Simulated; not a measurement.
## Co: the effect of functional

Co:

```
Co
1.0
     2.48837    0.00000    0.00000
    -1.24419    2.15499    0.00000
     0.00000    0.00000    4.04777
Co
2
Direct
  0.66667 0.33333 0.75000
  0.33333 0.66667 0.25000
```

The cell isn't the ideal one: volume scaled by 1.02.

Alike in all runs:

- Program: an electronic-structure code
- Task: single point
- Potentials or basis: all-electron LAPW, scalar-relativistic
- Basis error allowed: 0.001 eV/atom
- k mesh: 12 × 12 × 7
- Occupations: fermi-dirac, width 0.05 eV
- Spin: collinear spin, ferromagnetic start
- Starting moments: [2.0, 2.0] μB

Q: One run gave: pressure -18.3 GPa; moment 3.15 μB. Which functional did it use?
A. PBEsol
B. r2SCAN
C. LDA

A: C.

```tsv
functional	cutoff	pressure (GPa)	moment (μB)
LDA	311 eV (chosen from the basis error)	-18.3	3.15
PBEsol	310 eV (chosen from the basis error)	-9.8	3.24
r2SCAN	310 eV (chosen from the basis error)	-4.2	3.58
```

Timing: 3 timed runs behind this (inputs of 2 atoms) needed 23 to 46 s of wall time each, on 2 threads of AMD EPYC 7R43 (Zen 3). The hosts were shared, and the program was a development build.
